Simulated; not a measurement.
**SnS: equation of state with rPW86-PBE**

Crystal: SnS.

```xyz
8
Lattice="11.2000 0.0000 0.0000 0.0000 3.9870 0.0000 0.0000 0.0000 4.3340" Properties=species:S:1:pos:R:3 pbc="T T T"
Sn    9.8627    2.9903    3.8148
Sn    6.9373    0.9968    1.6478
Sn    4.2627    2.9903    2.6862
Sn    1.3373    0.9968    0.5192
S     1.6710    2.9903    2.2567
S     3.9290    0.9968    0.0897
S     7.2710    2.9903    4.2443
S     9.5290    0.9968    2.0773
```

```
Program             : unnamed code
Task                : equation of state
Functional          : rPW86-PBE
Potentials or basis : built-in PAW
Cutoff              : 420 eV
Density cutoff      : 1680 eV
k mesh              : 3 × 7 × 6
Occupations         : fermi-dirac, width 0.05 eV
Spin                : no spin polarisation
```

```
Equilibrium volume                        : 26.66 Å³/atom (rough: see the caveat)
Bulk modulus at fixed shape and positions : 49 GPa (rough)
```

Energy against volume, from the lowest point:
| volume (Å³/atom) | energy (meV/atom) |
| --- | --- |
| 22.740 | 109.14 |
| 23.224 | 79.25 |
| 23.708 | 54.65 |
| 24.192 | 34.85 |
| 24.675 | 19.39 |
| 25.159 | 7.90 |
| 25.643 | 0.00 |

All runs of the series together: 93 s on 2 threads of Arm Neoverse V1 (shared host).

Caveat: the potentials were made for another functional, which shifts forces and pressure; the minimum lies near or beyond the end of the volumes run; the cell was scaled at fixed shape and fractional positions, which overstates the stiffness of a crystal with free parameters, most of all of layers and chains.
